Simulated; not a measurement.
The system is CsH.

```
Cs H
1.0
     3.81841    0.00000    0.00000
     0.00000    3.81841    0.00000
     0.00000    0.00000    3.81841
Cs H
1 1
Direct
  0.00000 0.00000 0.00000
  0.50000 0.50000 0.50000
```

The cell comes from a database or a generator and needn't be the stable form of this composition.

Base run:

* Program: an electronic-structure code
* Functional: HSE06 form with a typed share of exact exchange
* Potentials or basis: built-in PAW
* Cutoff: 420 eV (not typed: the program's choice for these potentials)
* k mesh: 4 × 4 × 4
* Occupations: fermi-dirac, width 0.05 eV
* Spin: no spin polarisation

Its results: band gap on the k mesh 3.40 eV, indirect (least direct gap 3.46 eV); pressure 0.2 GPa.

**Question.** After a change of settings the same cell gave: band gap on the k mesh 3.23 eV, indirect (least direct gap 3.28 eV); pressure 0.2 GPa. Which change was it?
A. screening (1/å) from 0.3 to 0.15
B. screening (1/å) from 0.3 to 0.6
C. screening (1/å) from 0.3 to 0.2
D. screening (1/å) from 0.3 to 0.4

**Answer.** D.

Caveats: spin-orbit coupling is left out, which moves the levels of the heavy elements; the PAW data sets come from PBE, with cores solved anew for the run's functional, which leaves a small shift of forces and pressure; the thresholds are loose for stress.

Cost: 6 timed runs behind this (inputs of 2 atoms) needed 17 to 18 s of wall time each (median 17 s), on 2 threads of Intel Xeon Platinum 8259CL (Skylake/Cascade Lake). Launch command: `dft run input.yaml --threads 2 --pin off --max-ram 5632MiB --backend cpu --events-out ev --progress --plain --runs-dir out`. The hosts were shared with other jobs. The program was a development build.
